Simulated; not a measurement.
**Zn3SbN3 in 4 trial structures**

Zn3SbN3 was placed in 4 structures, taken from a database of computed structures, borrowed from other compounds or built from prototypes, and relaxed with PBEsol and then r2SCAN+rVV10, symmetry kept. Energies are static, from a final single point; gaps are the least over its mesh and special points. Computed values for non-magnetic cells; some structures come from databases, others from prototypes and may be hypothetical.

```csv
start,ends in,volume (Å³/atom),"energy, r2SCAN+rVV10 (meV/atom)","gap, r2SCAN+rVV10 (eV)",shaken (PBEsol)
database cell Cm (7 atoms),Cm,14.25,0,1.70,returns (7 atoms)
Ca3PCl3 type (No. 221),Pm-3m,15.58,1982,metal,falls 1834 meV
Zn3PBr3 type (No. 6),Pm,12.97,334,metal,falls 115 meV
Tl3SbS3 type (No. 160),R3m,12.31,212,2.04,falls 36 meV
```
Energies count from the lowest cell; the last column tells what a randomly displaced small cell does when relaxed without symmetry, which tests only the distortions that fit it.

Of the symmetric cells the lowest is the one started from database cell Cm (7 atoms), which ends in Cm (No. 8), 212 meV an atom below the next (Tl3SbS3 type (No. 160)). Other structures, not tried here, could lie lower.

The cells shaken are PBEsol's, whose volumes can differ from those tabled by ten per cent. The falls are PBEsol's, in meV an atom on the shaken cell's own mesh; a cell that falls isn't a minimum, and its place in the table may change once it distorts.

The cells in order of energy (the first three):
- database cell Cm (7 atoms): Cm, 14.25 Å³ an atom. Zn has 3 N at 1.94–1.95 Å; Zn has 3 N at 1.96–1.99 Å; Sb has 3 N at 2.03–2.05 Å; N has 3 Zn at 1.95–1.99 Å and 1 Sb at 2.05 Å; N has 3 Zn at 1.94–1.97 Å and 1 Sb at 2.03 Å.
- Tl3SbS3 type (No. 160): R3m, 12.31 Å³ an atom. Zn is surrounded by 4 N at 2.02–2.28 Å; Sb is surrounded by 3 N at 2.08 Å; N is surrounded by 4 Zn at 2.02–2.28 Å and 1 Sb at 2.08 Å.
- Zn3PBr3 type (No. 6): Pm, 12.97 Å³ an atom. Around Zn lie 4 N at 1.97–2.01 Å; around Zn lie 3 N at 1.88–2.01 Å; around Zn lie 3 N at 2.18–2.32 Å; around Sb lie 5 N at 2.13–2.32 Å; around N lie 3 Zn at 1.98–2.18 Å and 2 Sb at 2.24 Å; around N lie 4 Zn at 1.88–2.32 Å and 1 Sb at 2.13 Å; around N lie 3 Zn at 1.97–2.01 Å and 2 Sb at 2.32 Å.

The lowest symmetric cell:
```
CELL_PARAMETERS angstrom
3.37422 -3.26756 0.00288
3.37422 3.26756 0.00288
-3.19310 0.00000 4.52233
ATOMIC_POSITIONS crystal
Zn 0.64067 0.64067 0.11673
Zn 0.75899 0.31308 0.52168
Zn 0.31308 0.75899 0.52168
Sb 0.06120 0.06120 0.00140
N 0.41095 0.94214 0.29963
N 0.94214 0.41095 0.29963
N 0.69884 0.69884 0.81136
```

No spin-orbit coupling is included; it can move band edges with weight on the heavy atoms by tenths of an eV.

Wall-clock times with 7 atoms in the input: r2SCAN+rVV10 single point (4 runs), 6.1 to 61 s each; r2SCAN+rVV10 relaxation (4 runs), 18 s to 2.7 min each; PBEsol relaxation (8 runs), 5.8 s to 4.3 min each. They ran on 4 threads of various Arm Neoverse and Intel Xeon processors. Launch command: `dft run input.yaml --threads 4 --pin off --max-ram 4608MiB --backend cpu --events-out ev --progress --plain --runs-dir out`. Each time covers all that its run computed. The hosts were shared, and the program was a development build.
